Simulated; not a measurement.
**What a change of settings does to a run on P2W**

The cell is COD entry 1537273, as deposited and not checked against the literature; nothing was relaxed.

First run: DFT, PBE, all-electron PAW with datasets made for the crystal, scalar-relativistic.

Command: `dft run input.yaml --threads 2 --pin off --max-ram 6144MiB --backend cpu --events-out ev --progress --plain --runs-dir out` The run took about 75 s on 2 threads of a shared machine.

```yaml
crystal:
  lattice:
    - [1.58245, -5.57995, 0.0]
    - [1.58245, 5.57995, 0.0]
    - [0.0, 0.0, 4.9732]
  atoms:
    - { symbol: P, position: [0.5701, 0.4299, 0.3833] }
    - { symbol: P, position: [0.4299, 0.5701, 0.8833] }
    - { symbol: P, position: [0.702, 0.298, 0.6997] }
    - { symbol: P, position: [0.298, 0.702, 0.1997] }
    - { symbol: W, position: [0.90686, 0.09314, 0.5] }
    - { symbol: W, position: [0.09314, 0.90686, 0.0] }
kpoints:
  mp_grid: { grid: [9, 9, 6] }
  band_path:
    path:
      - [0.0, 0.0, 0.0]
      - [-0.5, 0.5, 0.0]
      - [-0.2701066347, 0.7298933653, 0.0]
      - [0.2701066347, 0.2701066347, 0.0]
      - [0.0, 0.0, 0.0]
      - [0.0, 0.0, 0.5]
      - [0.2701066347, 0.2701066347, 0.5]
      - [-0.2701066347, 0.7298933653, 0.5]
      - [-0.5, 0.5, 0.5]
    npoints: 8
scf:
  occupations: { method: fermi_dirac, width: 0.03 }
hamiltonian:
  xc: pbe
  pseudopotentials: { kind: all_electron, datasets: crystal }
output:
  forces: true
  stress: true
  eigenvalues: true
  efg: { contact_densities: true }
```

Result: converged; pressure 3.66 GPa; largest force 0.130 eV/Å; no gap on the k mesh; 10 SCF iterations.

No spin–orbit coupling, which matters for the heavy atoms here.

The input is then changed:

```diff
@@ -26,8 +26,10 @@
     npoints: 8
 scf:
-  occupations: { method: fermi_dirac, width: 0.03 }
+  occupations: { method: cold, width: 0.001 }
+  n_extra_bands: 16
 hamiltonian:
   xc: pbe
   pseudopotentials: { kind: all_electron, datasets: crystal }
+  dispersion: d4
 output:
   forces: true
```

(1) What does the second run give?

## Answers

(1) It converged; pressure -2.24 GPa; largest force 0.145 eV/Å; no gap on the k mesh; 10 SCF iterations.
